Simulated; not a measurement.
The system is Li3Au.

```xyz
4
Lattice="0.0000 3.1510 3.1510 3.1510 0.0000 3.1510 3.1510 3.1510 0.0000" Properties=species:S:1:pos:R:3 pbc="T T T"
Au    0.0000    0.0000    0.0000
Li    3.1510    3.1510    3.1510
Li    4.7265    4.7265    4.7265
Li    1.5755    1.5755    1.5755
```

```yaml
Program: an electronic-structure code
Task: single point
Functional: PBE
Potentials_or_basis: built-in PAW
Cutoff: "420 eV (not typed: the program's choice for these potentials)"
k_mesh: 7 × 7 × 7
Occupations: fermi-dirac, width 0.05 eV
Spin: no spin polarisation
```

On this cell: pressure -0.1 GPa; largest force zero by symmetry; band gap on the k mesh none (metal or under the smearing width).

The same run follows on a disturbed copy (atoms moved at random, drawn with an rms of 0.05 Å):

```
Au Li
1.0
     0.00000    3.15100    3.15100
     3.15100    0.00000    3.15100
     3.15100    3.15100    0.00000
Au Li
1 3
Direct
  0.99765 0.00055 0.00222
  0.49433 0.49230 0.50547
  0.75438 0.75433 0.73872
  0.24458 0.25398 0.26315
```

What does the disturbed cell give?

The energy (extrapolated to zero smearing) moves by +2.7 meV/atom; pressure -0.1 GPa; largest force 0.177 eV/Å; band gap on the k mesh none (metal or under the smearing width).

Forces in eV/Å, atoms in the order of the input:
```
Au   0.016  0.000  0.042
Li   0.048  0.011  0.102
Li   0.092  0.072 -0.125
Li  -0.155 -0.083 -0.019
```

Timing: of two timed runs behind this (PBE single point; inputs of 4 atoms), the shorter took 0.8 s of wall time and the longer 7.8 s, on 2 threads of Arm Neoverse V1. Launch command: `dft run input.yaml --threads 2 --pin off --max-ram 5120MiB --backend cpu --events-out ev --progress --plain --runs-dir out`. The hosts were shared, so the times are rough. The program was a development build.
